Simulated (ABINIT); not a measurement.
# CrN (P1) in ABINIT: single point with PBEsol

Aim: the single point of CrN with PBEsol.

Program: ABINIT 10.8.3 (patched build). These are calculated values, not measurements. Logs are shortened: lines on timing, memory, paths and dates and some standing lists are left out, and cuts for length are marked. The log counts tension as positive stress, the text compression.

## Step 1: The cell of the first run

The typed cell holds 2 atoms: a = 3.111 Å, b = 3.111 Å, c = 3.111 Å, α = 60.00°, β = 60.00°, γ = 60.00°.

The cell comes from a database or a generator and needn't be the stable form of this composition.

## Step 2: Single point, PBEsol, collinear spin, ferromagnetic start (atoms moved at random, drawn with an rms of 0.05 Å)

run.abi

```
# Pseudopotentials
pp_dirpath "./"
pseudos "Cr.upf, N.upf"

# Structure
acell 3*1.0 Angstrom
rprim
     0.0000000000     2.1998582200     2.1998582200
     2.1998582200     0.0000000000     2.1998582200
     2.1998582200     2.1998582200     0.0000000000
ntypat 2
znucl 24 7
natom 2
typat 1 2
xcart
     6.2610528135     6.2239254895     6.3413477707
    -0.0085803154     0.0573850163    -0.0166118897
chkprim 0
chksymtnons 0
tolsym 1.0e-6

# Plane-wave basis
ecut 1278.935154 eV

# k points
kptopt 1
ngkpt 10 10 10
nshiftk 1
shiftk 0.0 0.0 0.0

# Exchange and correlation
ixc -116133

# Bands and occupations
nband 15
occopt 3
tsmear 0.05 eV

# Spin
nsppol 2
spinat
     0.0000000000     0.0000000000     3.0000000000
     0.0000000000     0.0000000000     0.0000000000

# SCF cycle
nstep 100
tolvrs 1.0e-10

# Output
iomode 3
prtwf 0
prteig 0
prtebands 0
prtden 1
prtvha 1
prtvclmb 1
prtpot 1
```

Potentials or basis: PseudoDojo NC SR PBEsol v0.4.1 standard.

Started as:

```
$ mpirun --bind-to none -np 4 abinit run.abi > log 2>&1
```

run.abo:

```text
.Version 10.8.3 of ABINIT
 Symmetries : space group P1 (#  1); Bravais aP (primitive triclinic)
================================================================================
 Values of the parameters that define the memory need of the present run
     intxc =       0    ionmov =       0      iscf =       7    lmnmax =       6
     lnmax =       6     mgfft =      40  mpssoang =       3    mqgrid =    3001
     natom =       2  nloc_mem =       1    nspden =       2   nspinor =       1
    nsppol =       2      nsym =       1    n1xccc =    2501    ntypat =       2
    occopt =       3   xclevel =       2
       mpw =        2227          nfft =       64000          nkpt =         504
================================================================================
================================================================================

--------------------------------------------------------------------------------
------------- Echo of variables that govern the present computation ------------
--------------------------------------------------------------------------------
 -outvars: echo values of preprocessed input variables --------
            acell      1.8897261259E+00  1.8897261259E+00  1.8897261259E+00 Bohr
              amu      5.19961000E+01  1.40067400E+01
          chkprim           0
      chksymtnons           0
             ecut      4.70000000E+01 Hartree
                       outvar_i_n : Printing only first  50 k-points.
              ixc     -116133
                       outvar_i_n : Printing only first  50 k-points.
         kptrlatt       10    0    0      0   10    0      0    0   10
          kptrlen      5.87906899E+01
            natom           2
            nband          15
            ngfft          40      40      40
             nkpt         504
           nspden           2
           nsppol           2
            nstep         100
             nsym           1
           ntypat           2
                       prtocc : prtvol=0, do not print more k-points.
                       1.000000  1.000000  1.000000  1.000000  1.000000  1.000000
                       1.000000  1.000000  1.000000  1.000000  0.000000  0.000000
                       0.000000  0.000000  0.000000
                       1.000000  1.000000  1.000000  1.000000  1.000000  1.000000
                       1.000000  1.000000  1.000000  1.000000  0.000000  0.000000
                       0.000000  0.000000  0.000000
                       1.000000  1.000000  1.000000  1.000000  1.000000  1.000000
                       1.000000  1.000000  1.000000  1.000000  0.000000  0.000000
                       0.000000  0.000000  0.000000
                       1.000000  1.000000  1.000000  1.000000  1.000000  1.000000
                       1.000000  1.000000  1.000000  1.000000  0.000000  0.000000
                       0.000000  0.000000  0.000000
                       1.000000  1.000000  1.000000  1.000000  1.000000  1.000000
                       1.000000  1.000000  1.000000  1.000000  0.000000  0.000000
                       0.000000  0.000000  0.000000
                       1.000000  1.000000  1.000000  1.000000  1.000000  1.000000
                       1.000000  1.000000  1.000000  1.000000  0.000000  0.000000
[... 118 lines left out ...]
                       1.000000  1.000000  1.000000  1.000000  1.000000  1.000000
                       1.000000  1.000000  1.000000  1.000000  0.000000  0.000000
                       0.000000  0.000000  0.000000
                       1.000000  1.000000  1.000000  1.000000  1.000000  1.000000
                       1.000000  1.000000  1.000000  1.000000  0.000000  0.000000
                       0.000000  0.000000  0.000000
                       1.000000  1.000000  1.000000  1.000000  1.000000  1.000000
                       1.000000  1.000000  1.000000  1.000000  0.000000  0.000000
                       0.000000  0.000000  0.000000
                       1.000000  1.000000  1.000000  1.000000  1.000000  1.000000
                       1.000000  1.000000  1.000000  1.000000  0.000000  0.000000
                       0.000000  0.000000  0.000000
                       1.000000  1.000000  1.000000  1.000000  1.000000  1.000000
                       1.000000  1.000000  1.000000  1.000000  0.000000  0.000000
                       0.000000  0.000000  0.000000
                       prtocc : prtvol=0, do not print more k-points.
           occopt           3
        prtebands           0
           prteig           0
           prtpot           1
         prtvclmb           1
           prtvha           1
            prtwf           0
            rprim      0.0000000000E+00  2.1998582200E+00  2.1998582200E+00
                       2.1998582200E+00  0.0000000000E+00  2.1998582200E+00
                       2.1998582200E+00  2.1998582200E+00  0.0000000000E+00
          spgroup           1
           spinat      0.0000000000E+00  0.0000000000E+00  3.0000000000E+00
                       0.0000000000E+00  0.0000000000E+00  0.0000000000E+00
           tolsym      1.00000000E-06
           tolvrs      1.00000000E-10
[... 95 lines left out ...]
lattice_angles: [ 60.000,  60.000,  60.000, ] # degrees, (23, 13, 12)
lattice_volume:   1.4368475E+02
convergence: {deltae: -2.984E-13, res2:  9.632E-12, residm:  2.167E-05, diffor: null, }
etotal    :  -9.92800734E+01
entropy   :   0.00000000E+00
fermie    :   3.48209733E-01
cartesian_stress_tensor: # hartree/bohr^3
- [  2.62597487E-04,  -1.52842093E-04,   8.10695620E-05, ]
- [ -1.52842093E-04,   2.68138388E-04,  -2.67855086E-05, ]
- [  8.10695620E-05,  -2.67855086E-05,   2.80307664E-04, ]
pressure_GPa:  -7.9539E+00
xred      :
- [  7.5824E-01,   7.6717E-01,   7.3893E-01, Cr]
- [  5.9360E-03,  -9.9320E-03,   7.8680E-03,  N]
cartesian_forces: # hartree/bohr
- [ -2.76076837E-03,   8.04832850E-03,  -1.47444547E-02, ]
- [  2.76076837E-03,  -8.04832850E-03,   1.47444547E-02, ]
force_length_stats: {min:   1.70234068E-02, max:   1.70234068E-02, mean:   1.70234068E-02, }
...

 Integrated electronic and magnetization densities in atomic spheres:
 ------------------------------------------------------------------------------------------------------------
 Radius=ratsph(iatom), smearing ratsm=  0.0000. Diff(up-dn)=approximate z local magnetic moment.
    Atom    Radius    up_density   dn_density  Total(up+dn)  Diff(up-dn)
    1 Cr   2.00000     6.853996     5.028101     11.882096     1.825895
    2  N   2.00000     2.615256     2.686951      5.302207    -0.071695
 ------------------------------------------------------------------------------------------------------------
  Sum:                 9.469252     7.715052     17.184304     1.754199
 Total magnetization (from the atomic spheres):                1.754199
 Total magnetization (exact up - dn):                          1.910670

================================================================================

 ----iterations are completed or convergence reached----

 Mean square residual over all n,k,spin=   19.811E-10; max=  21.670E-06
 reduced coordinates (array xred) for    2 atoms
       0.758241999486      0.767172999480      0.738926999508
       0.005935999996     -0.009931999998      0.007867999997
 rms dE/dt=  4.6739E-02; max dE/dt=  7.2773E-02; dE/dt below (all hartree)
    1       0.027836288139      0.072773237655     -0.021980190790
    2      -0.027837040485     -0.072769723012      0.021981954145

 cartesian coordinates (angstrom) at end:
    1      3.31320646291659     3.29355952916731     3.35569672438844
    2     -0.00454050736896     0.03036684285266    -0.00879063345331

 cartesian forces (hartree/bohr) at end:
    1     -0.00276076837028     0.00804832849906    -0.01474445474823
    2      0.00276076837028    -0.00804832849906     0.01474445474823
 frms,max,avg= 9.8284685E-03 1.4744455E-02  -3.627E-07  1.506E-07 -6.007E-08 h/b

 cartesian forces (eV/Angstrom) at end:
    1     -0.14196441751909     0.41386169143102    -0.75819034747912
    2      0.14196441751909    -0.41386169143102     0.75819034747912
 frms,max,avg= 5.0540017E-01 7.5819035E-01  -1.865E-05  7.742E-06 -3.089E-06 e/A
 length scales=  1.889726125908  1.889726125908  1.889726125908 bohr
              =  1.000000000000  1.000000000000  1.000000000000 angstroms
 Fermi (or HOMO) energy (hartree) =   0.34821   Average Vxc (hartree)=  -0.45907
 Magnetization (Bohr magneton)=  1.91066968E+00
 Total spin up =  1.04553348E+01   Total spin down =  8.54466516E+00
 Eigenvalues (hartree) for nkpt= 504  k points, SPIN UP:
 kpt#   1, nband= 15, wtk=  0.00100, kpt=  0.0000  0.0000  0.0000 (reduced coord)
  -2.32909   -1.28083   -1.28017   -1.27897   -0.25848    0.13159    0.13561    0.14570
   0.29537    0.29545    0.43600    0.48722    0.50223    0.50838    0.89613
      occupation numbers for kpt#   1
   1.00000    1.00000    1.00000    1.00000    1.00000    1.00000    1.00000    1.00000
   1.00000    1.00000    0.00000    0.00000    0.00000    0.00000    0.00000
 prteigrs : prtvol=0 or 1, do not print more k-points.

 Eigenvalues (hartree) for nkpt= 504  k points, SPIN DOWN:
 kpt#   1, nband= 15, wtk=  0.00100, kpt=  0.0000  0.0000  0.0000 (reduced coord)
  -2.25223   -1.20520   -1.20272   -1.19918   -0.25825    0.15025    0.15429    0.16407
   0.38661    0.38687    0.44441    0.52008    0.53631    0.54259    0.92124
      occupation numbers for kpt#   1
   1.00000    1.00000    1.00000    1.00000    1.00000    1.00000    1.00000    1.00000
   0.00000    0.00000    0.00000    0.00000    0.00000    0.00000    0.00000
 prteigrs : prtvol=0 or 1, do not print more k-points.

--- !EnergyTerms
iteration_state     : {dtset: 1, }
comment             : Components of total free energy in Hartree
kinetic             :  4.54954211318943E+01
hartree             :  2.46188635578030E+01
xc                  : -1.60857015859031E+01
Ewald energy        : -6.76664390075619E+01
psp_core            :  2.97764186556919E+00
local_psp           : -8.11175783715905E+01
non_local_psp       : -7.50194434606988E+00
internal            : -9.92797367558590E+01
'-kT*entropy'       : -3.36693794533597E-04
total_energy        : -9.92800734496535E+01
total_energy_eV     : -2.70154842516788E+03
band_energy         : -1.06272991431275E+01
...

 Cartesian components of stress tensor (hartree/bohr^3)
  sigma(1 1)=  2.62597487E-04  sigma(3 2)= -2.67855086E-05
  sigma(2 2)=  2.68138388E-04  sigma(3 1)=  8.10695620E-05
  sigma(3 3)=  2.80307664E-04  sigma(2 1)= -1.52842093E-04

-Cartesian components of stress tensor (GPa)         [Pressure= -7.9539E+00 GPa]
- sigma(1 1)=  7.72588482E+00  sigma(3 2)= -7.88056870E-01
- sigma(2 2)=  7.88890372E+00  sigma(3 1)=  2.38514886E+00
- sigma(3 3)=  8.24693621E+00  sigma(2 1)= -4.49676962E+00

== END DATASET(S) ==============================================================
================================================================================

 -outvars: echo values of variables after computation  --------
            acell      1.8897261259E+00  1.8897261259E+00  1.8897261259E+00 Bohr
           etotal     -9.9280073450E+01
            fcart     -2.7607683703E-03  8.0483284991E-03 -1.4744454748E-02
                       2.7607683703E-03 -8.0483284991E-03  1.4744454748E-02
            rprim      0.0000000000E+00  2.1998582200E+00  2.1998582200E+00
                       2.1998582200E+00  0.0000000000E+00  2.1998582200E+00
                       2.1998582200E+00  2.1998582200E+00  0.0000000000E+00
           strten      2.6259748746E-04  2.6813838755E-04  2.8030766424E-04
                      -2.6785508578E-05  8.1069561951E-05 -1.5284209288E-04
           xangst      3.3132064629E+00  3.2935595292E+00  3.3556967244E+00
                      -4.5405073690E-03  3.0366842853E-02 -8.7906334533E-03
             xred      7.5824199949E-01  7.6717299948E-01  7.3892699951E-01
                       5.9359999956E-03 -9.9319999984E-03  7.8679999971E-03
 Calculation completed.
```

It took 5.6 min on 4 MPI ranks of Arm Neoverse V2, shared host; peak memory 0.84 GiB.

Results:

* Free energy: -2701.5484 eV
* Pressure: -8.0 GPa
* Largest force: 0.875 eV/Å
* Band gap on the k mesh: none (metal or under the smearing width)
* Net moment: 1.91 μB per cell
* Site moments: Cr +1.83; N -0.07 μB
* Valence electrons inside the program's atomic spheres: Cr 11.88; N 5.30

Forces in eV/Å, atoms in the order of the input:
```
Cr  -0.142  0.414 -0.758
N    0.142 -0.414  0.758
```

Stress tensor (GPa, compression positive):
```
-7.73  4.50 -2.39
 4.50 -7.89  0.79
-2.39  0.79 -8.25
```

Caveat: a cell with one magnetic atom can't hold antiferromagnetic order, which such compounds often take.
